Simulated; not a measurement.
# MoSe2: stress in a strained cell

Aim: deform MoSe2 (equal xx and yy strain of +1 %) and compute stress, forces and field gradients with LAPW, PAW and all-electron datasets made for the crystal.

Program: an electronic-structure code. Level of theory: DFT PBE, scalar-relativistic. These are calculated values, not measurements.

## Step 1: The starting structure

Symmetry: R3m, No. 160, trigonal system. The conventional cell has a = 3.292 Å, b = 3.292 Å, c = 19.392 Å, α = 90.00°, β = 90.00°, γ = 120.00°. Around Mo (site symmetry 3m) lie 6 Se at 2.49 Å. Se (site symmetry 3m) has 3 Mo at 2.49 Å as nearest neighbours.

Coordinates:

```cif
data_structure
_symmetry_space_group_name_H-M 'P 1'
_symmetry_Int_Tables_number 1
_cell_length_a 6.7376
_cell_length_b 6.7376
_cell_length_c 6.7376
_cell_angle_alpha 28.281
_cell_angle_beta 28.281
_cell_angle_gamma 28.281
_cell_volume 60.67
loop_
_atom_site_label
_atom_site_type_symbol
_atom_site_fract_x
_atom_site_fract_y
_atom_site_fract_z
_atom_site_occupancy
Mo1 Mo 0.66670 0.66670 0.66670 1
Se1 Se 0.25037 0.25037 0.25037 1
Se2 Se 0.41670 0.41670 0.41670 1
```

Atoms are numbered in the order of the input: Mo1, Se2, Se3.

## Step 2: After the deformation

Space group R3m before, R3m after.

## Step 3: All-electron LAPW

input.yaml

```yaml
crystal:
  lattice:
    - [1.6624609558, 0.9598222803, 6.464]
    - [-1.6624609558, 0.9598222803, 6.464]
    - [0.0, -1.9196445607, 6.464]
  atoms:
    - { symbol: Mo, position: [0.6667, 0.6667, 0.6667] }
    - { symbol: Se, position: [0.2503666667, 0.2503666667, 0.2503666667] }
    - { symbol: Se, position: [0.4167, 0.4167, 0.4167] }
kpoints:
  mp_grid: { grid: [13, 13, 13] }
  band_path:
    path:
      - [0.0, 0.0, 0.0]
      - [-0.5, -0.5, -0.5]
      - [-0.5, -0.1813656636, -0.8186343364]
      - [-0.1813656636, 0.1813656636, -0.5]
      - [0.0, 0.0, -0.5]
      - [0.0, 0.0, 0.0]
      - [0.0, 0.3406828318, -0.3406828318]
      - [-0.3406828318, 0.0, -0.6593171682]
      - [-0.5, 0.0, -0.5]
    npoints: 5
scf:
  occupations: { method: fermi_dirac, width: 0.08 }
hamiltonian:
  xc: pbe
  pseudopotentials: { kind: all_electron, lapw: { basis_error: 0.001 } }
output:
  forces: true
  stress: true
  eigenvalues: true
```

The run is started by

```
$ dft run input.yaml --threads 1 --pin off --max-ram 4096MiB --backend cpu --events-out ev --progress --plain --runs-dir out
```

Standard output, cut to the lines that bear on the results:

```text
LAPW: plane waves up to 8.750 Å⁻¹, error target 1.0e-3 eV per atom; small_component_spin mean_spin; Se in spheres of 1.235 Å, 24 of its electrons in bands, Dirac shells []; Mo in spheres of 1.270 Å, 30 of its electrons in bands, Dirac shells []
[...]
Pseudopotentials: kind: all_electron
Pseudopotential: Mo, LAPW, valence charge 30, Koelling and Harmon's equation, gaussian nucleus
Pseudopotential: Se, LAPW, valence charge 24, Koelling and Harmon's equation, gaussian nucleus
Functional definition: PBE
[...]
Crystal: 3 atoms, lattice volume = 61.886 Å³
Basis set: ecut = 291.67149122823065 eV, 715 PW (Γ), FFT grids on a1−a3, a2−a3, a3, exchange–correlation at level 2
Bands: 47, of which v1, the nominal top of the filled ones, is band 39 counted from 1 (38 counted from 0)
Symmetry: 6 space group operations
Space group: R3m (ITA 160), of the structure as read, at distance tolerance 4.0e-5 Å
k-points: 231 of 2197 (time reversal used)
[...]
SCF iter   1: F=—  HF=-242432.073643 eV  |F-HF|=—  |Δ(HF+E_count)|=         —  Δρ=5.18e-2  dr2=2.26e0  ethr=2.90e-3  ⟨swp⟩=2.0  Hψ=67311  notcnv=0
[...]
the basis was enlarged: its passes take 277.7 KiB over the memory plan, 1 of 1 planned eigensolver slots
[...]
SCF iter  11: F=-242431.149597 eV  HF=-242431.149597 eV  |F-HF|=1.95e-8  |Δ(HF+E_count)|=   1.86e-8  Δρ=3.83e-6  dr2=1.27e-8  ethr=1.83e-10  ⟨swp⟩=3.0  Hψ=33215  notcnv=0
[...]
NSCF: frozen V_eff on 41 k-points
SCF converged after 11 iterations
Free energy (F): -242431.149597 eV
[...]
E sigma→0 (E₀):  -242431.149503 eV
Entropy (-TS):   -0.000189 eV (-0.063 meV/atom)
Fermi energy:    13.577146 eV
[...]
--- Forces (eV/Å), atoms counted from 1 ---
  atom   1  Mo     0.00000000    -0.00000000     0.10534733
  atom   2  Se    -0.00000000     0.00000000    -0.90238982
  atom   3  Se    -0.00000000    -0.00000000     0.79706103
[...]
--- Stress (GPa, compression-positive) ---
        3.020455       0.000000       0.000000
        0.000000       3.020455      -0.000000
        0.000000      -0.000000       8.938018
  P = ⅓ Tr σ = 4.9930 GPa (49.930 kbar)
--- Band table (eV; the first three rows and the last of 231) ---
[...]
```

Wall time 3.6 min (1 thread of Intel Xeon Platinum 8488C (Sapphire Rapids), shared host); peak memory 1.2 GiB.

This run gives: pressure 4.99 GPa; gap 0.76 eV, indirect from T to S0–S2; largest force 0.902 eV/Å.

## Step 4: PAW with frozen cores

input.yaml

```yaml
crystal:
  lattice:
    - [1.6624609558, 0.9598222803, 6.464]
    - [-1.6624609558, 0.9598222803, 6.464]
    - [0.0, -1.9196445607, 6.464]
  atoms:
    - { symbol: Mo, position: [0.6667, 0.6667, 0.6667] }
    - { symbol: Se, position: [0.2503666667, 0.2503666667, 0.2503666667] }
    - { symbol: Se, position: [0.4167, 0.4167, 0.4167] }
kpoints:
  mp_grid: { grid: [13, 13, 13] }
scf:
  occupations: { method: fermi_dirac, width: 0.08 }
hamiltonian:
  xc: pbe
  pseudopotentials: { kind: paw }
output:
  forces: true
  stress: true
  eigenvalues: true
  efg: { contact_densities: true }
```

The run is started by

```
$ dft run input.yaml --threads 1 --pin off --max-ram 4096MiB --backend cpu --events-out ev --progress --plain --runs-dir out
```

Standard output, cut to the lines that bear on the results:

```text
[...]
Mo: output.efg is read without spin–orbit coupling, which moves field gradients at and beside such atoms by some per cent and up to a factor of two; PAW files take it under magnetization.noncollinear and magnetization.spin_orbit
[...]
Pseudopotentials: kind: paw
Pseudopotential: Mo, paw, valence charge 14, recommended cutoff 420 eV (normal)
Pseudopotential: Se, paw, valence charge 16, recommended cutoff 420 eV (normal)
[... 1 set-up line as earlier in the session ...]
[...]
Crystal: 3 atoms, lattice volume = 61.886 Å³
Basis set: ecut = 420 eV, 1233 PW (Γ), FFT grids on a1−a3, a2−a3, a3, exchange–correlation on 48×48×96 points (8 copies of the dense FFT grid, shifted against one another)
Bands: 28, of which v1, the nominal top of the filled ones, is band 23 counted from 1 (22 counted from 0)
[... 1 set-up line as earlier in the session ...]
[...]
  atom   1  Mo     0.00000000    -0.00000000     0.10520553
  atom   2  Se     0.00000000     0.00000000    -0.90286737
  atom   3  Se     0.00000000    -0.00000000     0.79760006
[...]
--- Stress (GPa, compression-positive) ---
        3.013677       0.000000       0.000000
        0.000000       3.013677      -0.000000
        0.000000      -0.000000       8.937838
  P = ⅓ Tr σ = 4.9884 GPa (49.884 kbar)
--- PAW observables at the nuclei: V_zz in 10²¹ V/m², potentials from the cell's mean, atoms counted from 1 ---
  atom   1  Mo V_zz =    -8.297572   η = 0.0000   by run symmetry: allowed
            electrostatic potential = -6352.310406 V   contact ρ = 595249.988606 e/Å³
  atom   2  Se V_zz =   -11.239574   η = 0.0000   by run symmetry: allowed
            electrostatic potential = -4713.771023 V   contact ρ = 262887.280712 e/Å³
  atom   3  Se V_zz =   -11.383137   η = 0.0000   by run symmetry: allowed
            electrostatic potential = -4713.768965 V   contact ρ = 262887.364965 e/Å³
--- Band table (eV; the first three rows and the last of 231) ---
[...]
```

Wall time 21 s (1 thread of Intel Xeon Platinum 8488C (Sapphire Rapids), shared host); peak memory 0.64 GiB.

Read from it: pressure 4.99 GPa; gap on the k mesh 0.82 eV (an odd mesh misses the zone boundary); largest force 0.903 eV/Å; Vzz Mo1 -8.30 (η = 0.00), Se2 -11.24 (η = 0.00), Se3 -11.38 (η = 0.00) (10²¹ V/m²).

## Step 5: Datasets made for this crystal

input.yaml, as its differences from that of step 4:

```diff
@@ -15,3 +15,3 @@
   xc: pbe
-  pseudopotentials: { kind: paw }
+  pseudopotentials: { kind: all_electron, datasets: crystal }
 output:
```

The run is started by

```
$ dft run input.yaml --threads 1 --pin off --max-ram 4096MiB --backend cpu --events-out ev --progress --plain --runs-dir out
```

Standard output, cut to the lines that bear on the results:

```text
[...]
band count auto-derived: 15 (N_el = 18.0; filled up to band 9; 13 by the electrons, moments and atoms)
Mo: output.efg is read without spin–orbit coupling, which moves field gradients at and beside such atoms by some per cent and up to a factor of two; PAW files take it under magnetization.noncollinear and magnetization.spin_orbit
[...]
[... 1 set-up line as earlier in the session ...]
Pseudopotential: Mo, paw, valence charge 14, recommended cutoff 280 eV (normal), Koelling and Harmon's equation, gaussian nucleus
Pseudopotential: Se, paw, valence charge 16, recommended cutoff 280 eV (normal), Koelling and Harmon's equation, gaussian nucleus
[... 1 set-up line as earlier in the session ...]
[...]
Crystal: 3 atoms, lattice volume = 61.886 Å³
Basis set: ecut = 280 eV, 659 PW (Γ), FFT grids on a1−a3, a2−a3, a3, exchange–correlation on 48×48×90 points (8 copies of the dense FFT grid, shifted against one another)
[...]
        3.017384       0.000000       0.000000
        0.000000       3.017384      -0.000000
        0.000000      -0.000000       8.935448
  P = ⅓ Tr σ = 4.9901 GPa (49.901 kbar)
  It holds what live shells' own plane waves past their cutoff add
--- PAW observables at the nuclei: V_zz in 10²¹ V/m², potentials from the cell's mean, atoms counted from 1 ---
  atom   1  Mo V_zz =    -8.314816   η = 0.0000   by run symmetry: allowed
            electrostatic potential = -6352.410436 V   contact ρ = 595304.106992 e/Å³
  atom   2  Se V_zz =   -11.384409   η = 0.0000   by run symmetry: allowed
            electrostatic potential = -4713.719840 V   contact ρ = 262957.725830 e/Å³
  atom   3  Se V_zz =   -11.524313   η = 0.0000   by run symmetry: allowed
            electrostatic potential = -4713.719132 V   contact ρ = 262957.805129 e/Å³
--- Band table (eV; the first three rows and the last of 231) ---
  k-point 0: bands = ["-1.7161", "-0.2698", "6.7025", "10.3111", "10.3111", "11.3397", "11.3397", "12.2404", "12.4099", "15.5034", "15.5034", "15.9698", "15.9698"]
[...]
```

Run time: 45 s. Hardware: 1 thread of Intel Xeon Platinum 8488C (Sapphire Rapids), shared host; peak memory 1.3 GiB.

Read from it: pressure 4.99 GPa; gap on the k mesh 0.82 eV (an odd mesh misses the zone boundary); largest force 0.903 eV/Å; Vzz Mo1 -8.31 (η = 0.00), Se2 -11.38 (η = 0.00), Se3 -11.52 (η = 0.00) (10²¹ V/m²).

## Step 6: Side by side

Stress (GPa, compression positive):

| method | xx | yy | zz | yz | xz | xy |
| --- | --- | --- | --- | --- | --- | --- |
| LAPW | 3.02 | 3.02 | 8.94 | 0.00 | 0.00 | 0.00 |
| PAW | 3.01 | 3.01 | 8.94 | 0.00 | 0.00 | 0.00 |
| crystal datasets | 3.02 | 3.02 | 8.94 | 0.00 | 0.00 | 0.00 |

Forces (eV/Å):

| atom | LAPW x | LAPW y | LAPW z | PAW x | PAW y | PAW z | crystal datasets x | crystal datasets y | crystal datasets z |
| --- | --- | --- | --- | --- | --- | --- | --- | --- | --- |
| Mo1 | 0.000 | 0.000 | 0.105 | 0.000 | 0.000 | 0.105 | 0.000 | 0.000 | 0.105 |
| Se2 | 0.000 | 0.000 | -0.902 | 0.000 | 0.000 | -0.903 | 0.000 | 0.000 | -0.903 |
| Se3 | 0.000 | 0.000 | 0.797 | 0.000 | 0.000 | 0.798 | 0.000 | 0.000 | 0.797 |

```
          method  pressure (GPa)  gap on the k mesh (eV)  largest force (eV/Å)  Vzz Mo1 (10²¹ V/m²)  Vzz Se2 (10²¹ V/m²)  Vzz Se3 (10²¹ V/m²)  SCF cycles, all passes
            LAPW            4.99                    0.82                 0.902                    –                    –                    –                      11
             PAW            4.99                    0.82                 0.903                -8.30               -11.24               -11.38                       7
crystal datasets            4.99                    0.82                 0.903                -8.31               -11.38               -11.52                      11
```

## Step 7: Summary of results

```
                                 quantity                                           value
                                 pressure  LAPW 4.99, PAW 4.99, crystal datasets 4.99 GPa
largest shear or deviatoric stress (LAPW)                                        3.95 GPa
```

What this shows: The largest part of the stress beyond the pressure is 3.95 GPa in size, in the zz component; the atoms are carried along and not relaxed. No run of the undeformed cell stands beside it, so the pressure holds what the given cell had before the change. PAW: stress within 0.01 GPa of LAPW, forces within 1 meV/Å. Crystal datasets: stress within 0.01 GPa of LAPW, forces within 1 meV/Å.
